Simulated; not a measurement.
## ZrB2: the effect of functional

ZrB2:

```
Zr B
1.0
     3.23217    0.00000    0.00000
    -1.61609    2.79914    0.00000
     0.00000    0.00000    3.60229
Zr B
1 2
Direct
  0.00000 0.00000 0.00000
  0.66667 0.33333 0.50000
  0.33333 0.66667 0.50000
```

The cell isn't the ideal one: volume scaled by 1.06.

Alike in all runs:

| Property | Result |
| --- | --- |
| Program | unnamed code |
| Task | single point |
| Potentials or basis | all-electron LAPW, scalar-relativistic |
| Basis error allowed | 0.002 eV/atom |
| k mesh | 10 × 10 × 8 |
| Occupations | fermi-dirac, width 0.05 eV |
| Spin | no spin polarisation |

| functional | cutoff | pressure (GPa) |
| --- | --- | --- |
| LDA | 248 eV (chosen from the basis error) | -20.5 |
| PBEsol | 245 eV (chosen from the basis error) | -16.2 |
| r2SCAN | 245 eV (chosen from the basis error) | ? |

Task: What does the run with functional r2SCAN give?

Result: Pressure -12.0 GPa.

Timing: 3 timed runs behind this (inputs of 3 atoms) took 5.3 to 6.4 s of wall time each, on 2 threads of Arm Neoverse V1 or Arm Neoverse V2. The hosts were shared, and the program was a development build.
